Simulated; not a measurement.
Crystal: Bi2TeO2.

```xyz
5
Lattice="2.8206 -2.8205 0.0000 2.8206 2.8205 0.0000 -2.8115 0.0000 6.3728" Properties=species:S:1:pos:R:3 pbc="T T T"
Bi    0.0044    0.0056    4.4108
Bi    2.8252    0.0056    1.9620
Te    2.8206   -2.7956    0.0000
O     1.4148    1.4213    3.1864
O     1.4148   -1.4000    3.1864
```

The cell is a database's computed one.

```yaml
Program: an electronic-structure code
Task: single point
Functional: PBE
Potentials_or_basis: built-in PAW
Cutoff: "420 eV (not typed: the program's choice for these potentials)"
k_mesh: 7 × 7 × 4
Occupations: fermi-dirac, width 0.05 eV
Spin: no spin polarisation
```

On this cell: pressure 2.8 GPa; largest force 0.355 eV/Å; band gap on the k mesh none (metal or under the smearing width).

The same run follows on a disturbed copy (atoms moved at random, drawn with an rms of 0.05 Å):

```
Bi Te O
1.0
     2.82056   -2.82049    0.00000
     2.82056    2.82049    0.00000
    -2.81149    0.00000    6.37279
Bi Te O
2 1 2
Direct
  0.34799 0.35911 0.69557
  0.63310 0.64584 0.30134
  0.98708 0.01045 0.00225
  0.23286 0.74990 0.49747
  0.75191 0.25613 0.49747
```

Task: What does the disturbed cell give?

Result: The energy (extrapolated to zero smearing) moves by +3.9 meV/atom; pressure 1.8 GPa; largest force 0.408 eV/Å; band gap on the k mesh none (metal or under the smearing width).

Forces on the atoms (eV/Å):
```
Bi  -0.137 -0.016 -0.224
Bi   0.177 -0.005  0.127
Te   0.014 -0.070 -0.117
O    0.290 -0.095  0.101
O   -0.344  0.186  0.114
```

Stress tensor (GPa, compression positive):
```
 2.04  0.08 -0.61
 0.08  1.93 -0.29
-0.61 -0.29  1.55
```

Caveats: spin-orbit coupling is left out, which moves the levels of the heavy elements.

Timing: of two timed runs behind this (PBE single point; inputs of 5 atoms), the shorter needed 9.4 s of wall time and the longer 14 s, on 2 threads of Arm Neoverse V2. Launch command: `dft run input.yaml --threads 2 --pin off --max-ram 5120MiB --backend cpu --events-out ev --progress --plain --runs-dir out`. The hosts were shared, so the times are rough. The program was a development build.
